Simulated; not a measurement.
Crystal: GaAs.

```xyz
4
Lattice="3.9936 0.0000 0.0000 -1.9968 3.4586 0.0000 0.0000 0.0000 6.5861" Properties=species:S:1:pos:R:3 pbc="T T T"
As    1.9968    1.1529    5.7564
As    0.0000    2.3057    2.4633
Ga    1.9968    1.1529    3.2929
Ga    0.0000    2.3057    6.5860
```

Measurements of this composition are mostly on another form, of space group No. 216.

Program: an electronic-structure code. Alike in all runs: potentials or basis built-in PAW; cell as given; cutoff (eV) 420.

Task: Order these runs on this cell by their pressure, lowest first.
A. level LDA; spin SOC, no magnetisation; k mesh 6 × 6 × 3; smearing fermi-dirac 0.05 eV; points for each segment of the path 14
B. level PBE; spin off; k mesh 8 × 8 × 4; smearing gaussian 0.025 eV
C. level BLYP; spin off; k mesh 8 × 8 × 4; smearing fermi-dirac 0.05 eV; points for each segment of the path 14
D. level PBEsol; spin off; k mesh 8 × 8 × 4; smearing fermi-dirac 0.05 eV; points for each segment of the path 14

Result: A (-2.3 GPa), D (-0.3 GPa), B (2.7 GPa), C (6.3 GPa).

Caveats: the PAW data sets come from PBE, with cores solved anew for the run's functional, which leaves a small shift of forces and pressure (some runs).

Wall-clock times with 4 atoms in the input: PBE single point, 6.8 s; PBEsol band structure, 22 s; BLYP band structure, 27 s; LDA band structure with spin-orbit coupling, 2.2 min. They ran on 2 threads of Intel Xeon at 2.5 GHz (Skylake/Cascade Lake). This isn't a like-for-like benchmark. The hosts were shared with other jobs. The program was a development build.
